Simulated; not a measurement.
## A series in volume scale on BN

All results are calculated. Free energy against uniform scaling of the volume at fixed shape and fractions; periodic cell, basis, potentials, k mesh and filling as listed.

The cell before it is scaled or strained (space group Fmm2, No. 42):
```
cell vectors (Å)
   0.0000     3.4953     2.1661
   1.2516     0.0000     2.1661
   1.2516     3.4953     0.0000
atoms (fractions of the cell vectors)
B   0.00005  0.00005  0.99995
N   0.66667  0.66667  0.33333
```

Settings of every row: functional r2SCAN; dispersion none; potentials norm-conserving; wave cutoff 1252 eV; density cutoff 5008 eV; k mesh 8x8x8; k shift 0x0x0; occupations cold; smearing width 0.01 eV; spin none.

Limits: a layered crystal: even scaling strains the bonds within the layers, so this curve is stiffer than the crystal under pressure; the cell comes from a prototype or a list of computed structures and needn't be the stable phase.

| row | volume scale | V (Å³/atom) | energy above lowest point (meV/atom) |
| --- | --- | --- | --- |
| 1 | 0.9 | 8.528 | 84.1 |
| 2 | 0.925 | 8.765 | 45.8 |
| 3 | 0.95 | 9.002 | 19.9 |
| 4 | 0.975 | 9.239 | ? |
| 5 | 1 | 9.476 | 0 |
| 6 | 1.025 | 9.713 | 3.8 |
| 7 | 1.05 | 9.95 | 15.4 |
| 8 | 1.075 | 10.187 | 34 |
| 9 | 1.1 | 10.424 | 58.9 |

Question: what energy above lowest point should row 4 give?

Worked fit of energy above lowest point. Take u = (V_r/V)^(2/3) − 1 with V_r = 9.5945 Å³ an atom, which is twice the finite (Eulerian) strain; such expansions in the strain, on which the Birch-Murnaghan equation of state is built, carry the rest volume and the bulk modulus. The shown rows have u = 0.08172, 0.06214, 0.04341, 0.00832, -0.00815, -0.02396, -0.03916, -0.05378. Least squares give energy above lowest point = 0.86 − 231.3 × u + 15577 × u² − 3455 × u³ meV/atom; a parabola predicts inner rows, each left out in turn, worse (root mean square 0.26 against 0.019 meV/atom). All shown rows lie on it to the printed digit. Its lowest point lies at u = 0.0074, or V = 9.488 Å³ an atom, and the curvature there gives the bulk modulus at fixed shape and fractions, B = (4/9)(1 + u)² E″(u)/V = 236 GPa. Letting shape and atoms relax would as a rule lower it, by much in layered, chain or molecular crystals. The withheld row has u = 0.02549, so the fit gives 0.86 − 231.3 × (0.02549) + 15577 × (0.02549)² − 3455 × (0.02549)³ = 5.0 meV/atom.

The calculation gave 5 meV/atom. The fit meets it to the printed digit.

Run times: 9 timed runs behind this (inputs of 2 atoms) took 5.1 to 7 s of wall time each (median 5.5 s), on one thread of Intel Xeon 6975P-C (Granite Rapids). The hosts were shared, so the times are rough. The program was a development build.
